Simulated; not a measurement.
# LaBi: equation of state with r2SCAN

**What was measured.**

“Tuning the electronic and the crystalline structure of LaBi by pressure”, 2016, arxiv:1607.03560 reports, for a powder of LaBi: bulk modulus 52 ± 1 GPa.

Crystal: LaBi.

```
CELL_PARAMETERS angstrom
0.00000 3.28250 3.28250
3.28250 0.00000 3.28250
3.28250 3.28250 0.00000
ATOMIC_POSITIONS crystal
Bi 0.50000 0.50000 0.50000
La 0.00000 0.00000 0.00000
```

```json
{
 "Program": "unnamed code",
 "Task": "equation of state",
 "Functional": "r2SCAN",
 "Potentials or basis": "built-in PAW",
 "Cutoff": "500 eV",
 "Density cutoff": "2000 eV",
 "k mesh": "7 × 7 × 7",
 "Occupations": "fermi-dirac, width 0.05 eV",
 "Spin": "spin-orbit coupling, no magnetisation"
}
```

The equilibrium volume is 36.72 Å³/atom, the bulk modulus is 51 GPa and the pressure derivative of the bulk modulus is 4.0.

Energy against volume, from the lowest point:
```tsv
volume (Å³/atom)	energy (meV/atom)
33.246	61.92
33.954	37.93
34.661	20.32
35.368	8.46
36.076	1.86
36.783	0.00
37.490	2.43
```

All runs of the series together: 71 s on 2 threads of AMD EPYC 7B13 (Zen 3), with other jobs on the host.

Against the measured bulk modulus of LaBi, 52 GPa (powder; “Tuning the electronic and the crystalline structure of LaBi by pressure”, 2016, arxiv:1607.03560), the calculated 51 GPa is off by -1.9 %. The fit is for a static lattice scaled at fixed shape and fixed fractional positions.

Caveat: the magnetic or orbital state may not be the lowest; the PAW data sets were made with another functional, which shifts forces and pressure a little.
